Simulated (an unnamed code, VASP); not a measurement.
# Two plane-wave programs on Rh

```xyz
1
Lattice="0.0000 1.9150 1.9150 1.9150 0.0000 1.9150 1.9150 1.9150 0.0000" Properties=species:S:1:pos:R:3 pbc="T T T"
Rh    0.0000    0.0000    0.0000
```

Alike in both runs: task relaxation of cell and atoms; functional PBE; dispersion D3(BJ); k mesh 18 × 18 × 18; occupations gaussian, width 0.1 eV; no spin polarisation.

|  | VASP | unnamed code |
| --- | --- | --- |
| version | VASP 6.6.1 | unnamed code |
| potentials or method | VASP PAW PBE potentials, release 64 (Rh_pv) | scalar-relativistic, plane waves, PAW |
| plane-wave cutoff (eV) | 600 | 420 |
| valence electrons in the cell | 15 | 17 |

|  | VASP | unnamed code | unnamed code less VASP |
| --- | --- | --- | --- |
| gap on the k mesh at the Fermi level, each at its own relaxed structure (eV) | none | none | - |
| relaxed volume (Å³/atom) | 13.64 | 13.65 | +0.003 |
| relaxed cell length with the largest relative difference (Å) | 2.682 | 2.682 | +0.0002 |
| energy change over the relaxation (meV/atom) | -10 | -10 | +0.2 |

A gap of «none» marks a metal or a gap that the smearing closes. The two sets of potentials don't hold the same shells in valence.

Caveats: pairwise dispersion overbinds metals, which lowers pressure and volume.

Run times:

|  | VASP | unnamed code |
| --- | --- | --- |
| wall time | not given | 11 s |
| run on | 1 core | 1 thread |
| processor | Intel Xeon 6975P-C (Granite Rapids) | Arm Neoverse V1 |
| launch command | `mpirun -np 1 vasp_std > vasp.out` | `dft run input.yaml --threads 1 --pin off --max-ram 2560MiB --backend cpu --events-out ev --progress --plain --runs-dir out` |

Each time is that of a single run on a shared host, so it is rough. The unnamed code's time covers its whole relaxation, of 5 steps. The unnamed code was a development build. These times show the scale of the cost.
